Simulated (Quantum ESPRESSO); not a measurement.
# GaGeTe (R-3m) in Quantum ESPRESSO: reference runs

Reference runs on GaGeTe: the cell as given.

All numbers are computed with Quantum ESPRESSO 7.5; they aren't measurements. Logs are shortened: lines on timing, memory, paths and dates and some standing lists are left out, and cuts for length are marked.

### 1 The structure

It takes space group R-3m (No. 166, trigonal). Conventional cell: a = 4.072 Å, b = 4.072 Å, c = 36.015 Å, α = 90.00°, β = 90.00°, γ = 120.00°. Around Te (site symmetry 3m) lie 3 Ga at 2.67 Å. Around Ge (site symmetry 3m) lie 1 Ga at 2.44 Å and 3 Ge at 2.48 Å. Ga (site symmetry 3m) has 1 Ge at 2.44 Å and 3 Te at 2.67 Å as nearest neighbours.

The cell is a database's computed one.

### 2 Single point, PBEsol

pw.in reads:

```
&CONTROL
  calculation = 'scf'
  prefix = 'pwscf'
  outdir = './tmp'
  pseudo_dir = './pseudo'
  tprnfor = .true.
  tstress = .true.
  disk_io = 'low'
/
&SYSTEM
  ibrav = 0
  celldm(1) = 8
  nat = 6
  ntyp = 3
  ecutwfc = 56
  ecutrho = 448
  nbnd = 51
  occupations = 'smearing'
  smearing = 'fd'
  degauss = 0.00367493
/
&ELECTRONS
  conv_thr = 1.2d-09
  electron_maxstep = 120
  mixing_beta = 0.5
/
ATOMIC_SPECIES
Te   127.6000 te_pbesol_v1.uspp.F.UPF
Ge    72.6300 ge_pbesol_v1.4.uspp.F.UPF
Ga    69.7230 ga_pbesol_v1.4.uspp.F.UPF
CELL_PARAMETERS alat
  0.4809547974547   0.2776793817788   2.8357485934897
 -0.4809547974547   0.2776793817788   2.8357485934897
  0.0000000000000  -0.5553587635577   2.8357485934897
ATOMIC_POSITIONS crystal
Te     0.8863652500    0.8863652500    0.8863652500
Te     0.1136347500    0.1136347500    0.1136347500
Ge     0.6777631300    0.6777631300    0.6777631300
Ge     0.3222368700    0.3222368700    0.3222368700
Ga     0.7454070300    0.7454070300    0.7454070300
Ga     0.2545929700    0.2545929700    0.2545929700
K_POINTS automatic
8 8 8 0 0 0
```

pp_density.in reads:

```
&INPUTPP
  prefix = 'pwscf'
  outdir = './tmp'
  filplot = 'density.dat'
  plot_num = 0
/
&PLOT
  nfile = 1
  filepp(1) = 'density.dat'
  iflag = 3
  output_format = 6
  fileout = 'density.cube'
/
```

pp_potential.in reads:

```
&INPUTPP
  prefix = 'pwscf'
  outdir = './tmp'
  filplot = 'potential.dat'
  plot_num = 11
/
&PLOT
  nfile = 1
  filepp(1) = 'potential.dat'
  iflag = 3
  output_format = 6
  fileout = 'potential.cube'
/
```

Potentials or basis: GBRV 1.5 PBEsol.

Launch:

```sh
$ OMP_NUM_THREADS=1 mpirun -n 2 pw.x -nk 2 -in pw.in > pw.out
$ OMP_NUM_THREADS=1 mpirun -n 1 pp.x -in pp_density.in > pp_density.out
$ OMP_NUM_THREADS=1 mpirun -n 1 pp.x -in pp_potential.in > pp_potential.out
```

pw.out:

```text
This program is part of the open-source Quantum ESPRESSO suite
     for quantum simulation of materials; please cite
         "P. Giannozzi et al., J. Phys.:Condens. Matter 21 395502 (2009);
         "P. Giannozzi et al., J. Phys.:Condens. Matter 29 465901 (2017);
         "P. Giannozzi et al., J. Chem. Phys. 152 154105 (2020);
     in publications or presentations arising from this work. More details at

     Message from routine setup:
     using ibrav=0 with symmetry is DISCOURAGED, use correct ibrav instead

     K-points division:     npool     =       2
     Subspace diagonalization in iterative solution of the eigenvalue problem:
     a serial algorithm will be used

     G-vector sticks info
     --------------------
     sticks:   dense  smooth     PW     G-vecs:    dense   smooth      PW
     Sum        6237    3127    967               186093    65815   11281

     Using Slab Decomposition

     bravais-lattice index     =            0
     lattice parameter (alat)  =       8.0000  a.u.
     unit-cell volume          =    1163.4208 (a.u.)^3
     number of atoms/cell      =            6
     number of atomic types    =            3
     number of electrons       =        78.00
     number of Kohn-Sham states=           51
     kinetic-energy cutoff     =      56.0000  Ry
     charge density cutoff     =     448.0000  Ry
     scf convergence threshold =      1.2E-09
     mixing beta               =       0.5000
     number of iterations used =            8  plain     mixing
     Exchange-correlation= SLA  PW   PSX  PSC
                           (   1   4  10   8   0   0   0)

     celldm(1)=   8.000000  celldm(2)=   0.000000  celldm(3)=   0.000000
     celldm(4)=   0.000000  celldm(5)=   0.000000  celldm(6)=   0.000000

     crystal axes: (cart. coord. in units of alat)
               a(1) = (   0.480955   0.277679   2.835749 )
               a(2) = (  -0.480955   0.277679   2.835749 )
               a(3) = (   0.000000  -0.555359   2.835749 )

     reciprocal axes: (cart. coord. in units 2 pi/alat)
               b(1) = (  1.039599  0.600213  0.117547 )
               b(2) = ( -1.039599  0.600213  0.117547 )
               b(3) = (  0.000000 -1.200425  0.117547 )

     PseudoPot. # 1 for Te read from file:
     te_pbesol_v1.uspp.F.UPF
     Pseudo is Ultrasoft + core correction, Zval =  6.0
     Generated by new atomic code, or converted to UPF format
     Using radial grid of  891 points,  5 beta functions with:
                l(1) =   0
                l(2) =   0
                l(3) =   1
                l(4) =   1
                l(5) =   2
     Q(r) pseudized with  6 coefficients,  rinner =    1.800   1.800   1.800
                                                       1.800   1.800

     PseudoPot. # 2 for Ge read from file:
     ge_pbesol_v1.4.uspp.F.UPF
     Pseudo is Ultrasoft + core correction, Zval = 14.0
     Generated by new atomic code, or converted to UPF format
     Using radial grid of  873 points,  6 beta functions with:
                l(1) =   0
                l(2) =   0
                l(3) =   1
                l(4) =   1
                l(5) =   2
                l(6) =   2
     Q(r) pseudized with  8 coefficients,  rinner =    1.400   1.400   1.400
                                                       1.400   1.400

     PseudoPot. # 3 for Ga read from file:
     ga_pbesol_v1.4.uspp.F.UPF
     Pseudo is Ultrasoft + core correction, Zval = 19.0
     Generated by new atomic code, or converted to UPF format
     Using radial grid of  871 points,  6 beta functions with:
                l(1) =   0
                l(2) =   0
                l(3) =   1
                l(4) =   1
                l(5) =   2
                l(6) =   2
     Q(r) pseudized with  8 coefficients,  rinner =    1.250   1.250   1.250
                                                       1.250   1.250

     atomic species   valence    mass     pseudopotential
     Te                6.00   127.60000     Te( 1.00)
     Ge               14.00    72.63000     Ge( 1.00)
     Ga               19.00    69.72300     Ga( 1.00)

     12 Sym. Ops., with inversion, found

   Cartesian axes

     site n.     atom                  positions (alat units)
         1        Te     tau(   1) = (   0.0000000  -0.0000000   7.5405270  )
         2        Te     tau(   2) = (   0.0000000  -0.0000000   0.9667187  )
         3        Ge     tau(   3) = (  -0.0000000  -0.0000000   5.7658975  )
         4        Ge     tau(   4) = (  -0.0000000  -0.0000000   2.7413483  )
         5        Ga     tau(   5) = (  -0.0000000  -0.0000000   6.3413608  )
         6        Ga     tau(   6) = (  -0.0000000  -0.0000000   2.1658850  )

     number of k points=    65  Fermi-Dirac smearing, width (Ry)=  0.0037
                       cart. coord. in units 2pi/alat
        k(    1) = (   0.0000000   0.0000000   0.0000000), wk =   0.0039062
        k(    2) = (   0.0000000  -0.1500532   0.0146934), wk =   0.0234375
        k(    3) = (   0.0000000  -0.3001063   0.0293867), wk =   0.0234375
        k(    4) = (   0.0000000  -0.4501595   0.0440801), wk =   0.0234375
        k(    5) = (   0.0000000   0.6002126  -0.0587734), wk =   0.0117188
        k(    6) = (  -0.1299498  -0.0750266   0.0293867), wk =   0.0234375
[... 57 lines left out ...]
        k(   64) = (   0.9096489   0.3751329  -0.0587734), wk =   0.0234375
        k(   65) = (   0.0000000   0.0000000  -0.1763203), wk =   0.0039062

     Dense  grid:   186093 G-vectors     FFT dimensions: ( 160, 160, 160)

     Smooth grid:    65815 G-vectors     FFT dimensions: ( 120, 120, 120)

     Initial potential from superposition of free atoms

     starting charge      75.9980, renormalised to      78.0000
     Starting wfcs are   50 randomized atomic wfcs +    1 random wfcs

     Self-consistent Calculation

     iteration #  1     ecut=    56.00 Ry     beta= 0.50
     Davidson diagonalization with overlap
     ethr =  1.00E-02,  avg # of iterations =  5.9

     total energy              =   -1304.11240298 Ry
     estimated scf accuracy    <       9.43608156 Ry

     iteration #  2     ecut=    56.00 Ry     beta= 0.50
     Davidson diagonalization with overlap
     ethr =  1.00E-02,  avg # of iterations =  6.3

     total energy              =   -1299.92771916 Ry
     estimated scf accuracy    <      97.94826761 Ry

     iteration #  3     ecut=    56.00 Ry     beta= 0.50
     Davidson diagonalization with overlap
     ethr =  1.00E-02,  avg # of iterations =  4.3
[... 50 lines left out ...]
     total energy              =   -1309.32983269 Ry
     estimated scf accuracy    <       0.00000004 Ry

     iteration # 11     ecut=    56.00 Ry     beta= 0.50
     Davidson diagonalization with overlap
     ethr =  5.60E-11,  avg # of iterations =  3.7

     total energy              =   -1309.32983270 Ry
     estimated scf accuracy    <       0.00000001 Ry

     iteration # 12     ecut=    56.00 Ry     beta= 0.50
     Davidson diagonalization with overlap
     ethr =  1.29E-11,  avg # of iterations =  2.2

     End of self-consistent calculation

          k = 0.0000 0.0000 0.0000 (  8197 PWs)   bands (ev):

   -88.2158 -88.2158 -88.2158 -88.2158 -88.1788 -88.1788 -18.2297 -18.2297
   -18.1668 -18.1668 -18.1230 -18.0963 -18.0126 -18.0126 -17.9876 -17.9876
    -8.7818  -8.7783  -8.7783  -8.7781  -8.7781  -8.7724  -8.7243  -8.7243
    -8.7241  -8.7241  -6.2872  -6.1014  -5.0360  -0.4430   1.0023   3.7217
     5.1172   5.1172   5.2675   5.2675   5.3465   5.7635   5.7635   6.8145
     7.5770   7.9347   9.0527   9.0527  10.0050  10.0050  10.3755  10.3755
    11.2114  11.2447  13.8145

          k = 0.0000-0.1501 0.0147 (  8220 PWs)   bands (ev):

   -88.2158 -88.2158 -88.2158 -88.2158 -88.1788 -88.1788 -18.2345 -18.2320
   -18.1624 -18.1579 -18.1258 -18.0924 -18.0226 -18.0207 -17.9829 -17.9801
    -8.7937  -8.7917  -8.7755  -8.7753  -8.7725  -8.7657  -8.7267  -8.7265
    -8.7242  -8.7239  -6.1355  -5.9568  -4.8798  -0.4400   1.0523   3.2061
     3.9292   4.0812   4.8208   4.9374   4.9789   5.5224   5.6446   7.7889
     8.1583   8.5813   8.8359   9.4266   9.9513  10.2571  10.3448  10.9957
    11.2080  11.7964  12.7733
[... 383 lines left out ...]
   -88.2158 -88.2158 -88.2158 -88.2158 -88.1788 -88.1788 -18.2570 -18.2127
   -18.1806 -18.1360 -18.1161 -18.0645 -18.0536 -18.0258 -18.0025 -17.9542
    -8.8404  -8.8404  -8.7639  -8.7634  -8.7575  -8.7538  -8.7346  -8.7338
    -8.7221  -8.7218  -4.8578  -4.8068  -3.3531  -1.7094  -0.2982  -0.0849
     2.5826   2.9927   3.2511   3.3949   3.7172   4.3399   4.8030   7.5701
     7.7720   8.6356   8.8190   9.4605   9.8187  10.4979  11.7587  11.9815
    12.7429  13.2419  13.5614

          k = 0.6497 0.0750-0.0735 (  8234 PWs)   bands (ev):

   -88.2158 -88.2158 -88.2158 -88.2158 -88.1788 -88.1788 -18.2669 -18.1991
   -18.1880 -18.1120 -18.1085 -18.0798 -18.0706 -18.0200 -18.0129 -17.9440
    -8.8423  -8.8421  -8.7653  -8.7650  -8.7551  -8.7534  -8.7319  -8.7314
    -8.7255  -8.7251  -4.6407  -4.6147  -2.8494  -2.1620  -0.2880  -0.2691
     2.2050   2.2959   2.4821   3.4791   3.6671   4.2673   4.4334   7.8242
     8.0498   8.9095   9.3478  10.0773  10.7302  11.4250  11.8543  12.1945
    12.7724  13.1764  13.4804

          k = 0.6497-0.0750-0.0588 (  8240 PWs)   bands (ev):

   -88.2158 -88.2158 -88.2158 -88.2158 -88.1788 -88.1788 -18.2669 -18.1991
   -18.1880 -18.1120 -18.1085 -18.0798 -18.0706 -18.0200 -18.0129 -17.9440
    -8.8424  -8.8420  -8.7653  -8.7651  -8.7551  -8.7535  -8.7318  -8.7314
    -8.7255  -8.7252  -4.6427  -4.6126  -2.8507  -2.1581  -0.3072  -0.2585
     2.1447   2.3597   2.4969   3.4970   3.8521   4.1714   4.2408   7.6759
     8.3375   9.2684   9.6091   9.6559  10.7518  10.9448  11.4214  12.3854
    12.5329  13.1986  13.7342

          k = 0.5198 0.3001-0.0735 (  8252 PWs)   bands (ev):

   -88.2158 -88.2158 -88.2158 -88.2158 -88.1788 -88.1788 -18.2489 -18.2185
   -18.1826 -18.1455 -18.1175 -18.0579 -18.0468 -18.0246 -17.9990 -17.9616
    -8.8426  -8.8424  -8.7620  -8.7616  -8.7579  -8.7541  -8.7358  -8.7348
    -8.7205  -8.7202  -4.8426  -4.7886  -3.3246  -1.8166  -0.3856  -0.3299
     2.7942   3.0713   3.6585   3.8116   3.9507   4.4677   4.8426   6.9042
     7.5612   7.5923   7.9805   9.5747  10.1402  10.8725  11.1207  11.8608
    12.6489  13.4667  14.0544
[... 193 lines left out ...]
   -88.2158 -88.2158 -88.2158 -88.2158 -88.1788 -88.1788 -18.2428 -18.2307
   -18.1584 -18.1482 -18.1272 -18.0858 -18.0326 -18.0298 -17.9832 -17.9700
    -8.8085  -8.8078  -8.7719  -8.7717  -8.7668  -8.7606  -8.7298  -8.7296
    -8.7239  -8.7237  -5.7889  -5.7550  -4.5571  -0.5920   1.1359   2.1454
     3.0009   3.5878   3.9868   4.3481   4.4034   4.7138   5.8861   8.2659
     8.6982   8.9044   9.2536   9.2666   9.9705  10.3958  10.6279  11.4601
    11.7498  12.1025  12.1091

          k = 0.0000 0.0000-0.1763 (  8160 PWs)   bands (ev):

   -88.2158 -88.2158 -88.2158 -88.2158 -88.1788 -88.1788 -18.2297 -18.2297
   -18.1668 -18.1668 -18.1230 -18.0963 -18.0126 -18.0126 -17.9876 -17.9876
    -8.7818  -8.7783  -8.7783  -8.7781  -8.7781  -8.7724  -8.7243  -8.7243
    -8.7241  -8.7241  -6.2148  -6.1893  -5.0117  -0.5976   1.4820   2.9555
     5.1758   5.1758   5.1943   5.1943   5.7798   5.7798   6.3892   6.6028
     7.1726   7.9061   9.0701   9.0701   9.9283   9.9283  10.4215  10.4215
    10.8640  12.0658  12.8536

     the Fermi energy is     6.4915 ev

!    total energy              =   -1309.32983270 Ry
     estimated scf accuracy    <          2.5E-10 Ry
     smearing contrib. (-TS)   =      -0.00001602 Ry
     internal energy E=F+TS    =   -1309.32981668 Ry

     The total energy is F=E-TS. E is the sum of the following terms:
     one-electron contribution =   -1449.98644311 Ry
     hartree contribution      =     762.86400212 Ry
     xc contribution           =    -239.88743853 Ry
     ewald contribution        =    -382.31993716 Ry

     convergence has been achieved in  12 iterations

     Forces acting on atoms (cartesian axes, Ry/au):

     atom    1 type  1   force =    -0.00000000    0.00000000   -0.00252198
     atom    2 type  1   force =    -0.00000000   -0.00000000    0.00252198
     atom    3 type  2   force =     0.00000000   -0.00000000   -0.00129291
     atom    4 type  2   force =     0.00000000   -0.00000000    0.00129291
     atom    5 type  3   force =    -0.00000000   -0.00000000   -0.00158017
     atom    6 type  3   force =    -0.00000000    0.00000000    0.00158017

     Total force =     0.004589     Total SCF correction =     0.000241

     Computing stress (Cartesian axis) and pressure

          total   stress  (Ry/bohr**3)                   (kbar)     P=       -5.41
  -0.00004357   0.00000000   0.00000000           -6.41        0.00        0.00
  -0.00000000  -0.00004357  -0.00000000           -0.00       -6.41       -0.00
   0.00000000  -0.00000000  -0.00002327            0.00       -0.00       -3.42

=------------------------------------------------------------------------------=
   JOB DONE.
=------------------------------------------------------------------------------=
```

Run time: 40 min. Hardware: 2 MPI ranks of Arm Neoverse V2, shared host; peak memory 2.2 GiB.

What came out:

```
Free energy            : -17814.3399 eV
Pressure               : -0.5 GPa
Largest force          : 0.065 eV/Å
Band gap on the k mesh : 0.21 eV, direct
```

Forces in eV/Å, atoms in the order of the input:
```
Te   0.000  0.000 -0.065
Te   0.000  0.000  0.065
Ge   0.000  0.000 -0.033
Ge   0.000  0.000  0.033
Ga   0.000  0.000 -0.041
Ga   0.000  0.000  0.041
```

Levels at points of the mesh, in eV from the valence-band top:
| k point | band 35 | band 36 | band 37 | band 38 | band 39 | band 40 | band 41 | band 42 | band 43 | band 44 |
| --- | --- | --- | --- | --- | --- | --- | --- | --- | --- | --- |
| (0.00, 0.00, 0.00) | -1.12 | -1.12 | -1.04 | -0.63 | -0.63 | 0.43 | 1.19 | 1.55 | 2.66 | 2.66 |
| (0.00, 0.00, -0.50) | -2.80 | -2.68 | -2.53 | -1.88 | -1.75 | 0.89 | 1.08 | 1.23 | 1.82 | 2.89 |
| (0.00, -0.50, -0.50) | -2.74 | -2.54 | -2.42 | -1.93 | -1.51 | 0.48 | 1.12 | 1.20 | 1.60 | 3.23 |
| (-0.50, -0.50, -0.50) | -1.19 | -1.19 | -0.61 | -0.61 | 0.00 | 0.21 | 0.78 | 1.52 | 2.68 | 2.68 |

Caveat: spin-orbit coupling is left out, which moves the levels of the heavy elements. A k mesh can miss the band edges.
